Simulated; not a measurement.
**RbBr: the effect of functional**

Crystal: RbBr.

```
Rb Br
1.0
     0.00000    3.44970    3.44970
     3.44970    0.00000    3.44970
     3.44970    3.44970    0.00000
Rb Br
1 1
Direct
  0.00000 0.00000 0.00000
  0.50000 0.50000 0.50000
```

The cell isn't the ideal one: volume scaled by 1.02.

Alike in all runs:

- Program: an electronic-structure code
- Task: single point
- Potentials or basis: all-electron LAPW, scalar-relativistic
- Cutoff: 117 eV (chosen from the basis error)
- Basis error allowed: 0.001 eV/atom
- k mesh: 7 × 7 × 7
- Occupations: fermi-dirac, width 0.05 eV
- Spin: no spin polarisation

Q: One run gave: gap on the mesh 3.90 eV; pressure -1.4 GPa. Which functional did it use?
A. r2SCAN
B. LDA
C. PBEsol

A: B.

```csv
functional,gap on the mesh (eV),pressure (GPa)
LDA,3.90,-1.4
PBEsol,4.17,-0.3
r2SCAN,4.92,0.2
```

Caveats: an odd mesh through Γ misses points on the zone boundary, where band edges often lie.

Runs at the PBE level aren't shown here.

Wall time of the runs with 2 atoms in the input: LDA single point, 4.6 s; PBEsol single point, 5 s; r2SCAN single point, 6.6 s. They ran on one thread of Arm Neoverse V1. This isn't a like-for-like benchmark. The hosts were shared, and the program was a development build.
